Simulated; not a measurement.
# What a change of settings does to a run on ThP

The cell is COD entry 2300553, as deposited and not checked against the literature; nothing was relaxed.

First run: DFT, r2SCAN, all-electron LAPW, scalar-relativistic.

```yaml
crystal:
  lattice:
    - [0.0, 2.9135, 2.9135]
    - [2.9135, 0.0, 2.9135]
    - [2.9135, 2.9135, 0.0]
  atoms:
    - { symbol: Th, position: [0.0, 0.0, 0.0] }
    - { symbol: P, position: [0.5, 0.5, 0.5] }
kpoints:
  mp_grid: { grid: [12, 12, 12] }
  band_path:
    path:
      - [0.0, 0.0, 0.0]
      - [0.5, 0.0, 0.5]
      - [0.625, 0.25, 0.625]
      - [0.375, 0.375, 0.75]
      - [0.0, 0.0, 0.0]
      - [0.5, 0.5, 0.5]
      - [0.5, 0.25, 0.75]
      - [0.5, 0.0, 0.5]
    npoints: 5
scf:
  occupations: { method: fermi_dirac, width: 0.03 }
hamiltonian:
  xc: r2scan
  pseudopotentials: { kind: all_electron, lapw: { basis_error: 0.00025 } }
output:
  forces: true
  stress: true
  eigenvalues: true
```

Result: converged; pressure 2.60 GPa; 14 SCF iterations.

No spin–orbit coupling, which matters for the heavy atoms here.

The input is then changed:

```diff
@@ -21,5 +21,6 @@
     npoints: 5
 scf:
-  occupations: { method: fermi_dirac, width: 0.03 }
+  occupations: { method: tetrahedron_uncorrected }
+  mixing: { algorithm: msr1, beta: 0.5, ndim: 16, preconditioner: resta }
 hamiltonian:
   xc: r2scan
```

Problem. Predict the outcome of the changed run.

Solution. It converged; energy at zero smearing +19.4 meV/atom from the first run; pressure 2.74 GPa; 12 SCF iterations.

Run times: two timed runs behind this (inputs of 2 atoms) took 42 s of wall time each, on one thread of Intel Xeon Platinum 8488C (Sapphire Rapids). Launch command: `dft run input.yaml --threads 1 --pin off --max-ram 2048MiB --backend cpu --events-out ev --progress --plain --runs-dir out`. The hosts were shared, and the program was a development build.
